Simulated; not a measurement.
HfRu (Pm-3m)

The calculation used DFT PBEsol, scalar-relativistic, plane waves, PAW.

Cutoff 420 eV; k points 14×14×14 on the computed 2-atom cell (Γ-centred); Gaussian smearing, width 0.10 eV; no spin polarisation.

The structure is relaxed at this level of theory with its symmetry kept. Whether it is the stable form of this composition wasn't checked.

Space group Pm-3m (No. 221). a = 3.209 Å, b = 3.209 Å, c = 3.209 Å, α = 90.00°, β = 90.00°, γ = 90.00°
```
atom site symmetry x y z
  Hf    1a m-3m  0.0000  0.0000  0.0000
  Ru    1b m-3m  0.5000  0.5000  0.5000
```

```
Space group                                                       : Pm-3m (No. 221)
Volume per atom                                                   : 16.52 Å³
Formation energy from the elements' standard states (uncorrected) : -0.758 eV/atom
Kohn–Sham band gap                                                : none (metal)
Density of states at the Fermi level                              : 0.34 states/eV per cell
Löwdin character within 0.5 eV of the Fermi level                 : Ru 4d 47 %, Hf 5d 40 %, unprojected 7 %
Bulk modulus                                                      : 211 GPa
Its pressure derivative                                           : 4.2
Bader charges (e)                                                 : Hf (1 in the cell) 1.41, Ru (1 in the cell) -1.41
```

Spin-orbit coupling is left out, which matters for the bands of heavy elements.

Timing: 11 of the runs behind this (inputs of 2 atoms) took 4 to 29 s of wall time each (median 5.2 s), on 1 to 4 threads of Arm Neoverse V2 (where recorded). For example: PBEsol single point (8 runs), 4 to 21 s each on one thread; PBEsol cell relaxation, 29 s on one thread. This isn't a like-for-like benchmark. Some hosts were shared, and the program was a development build.
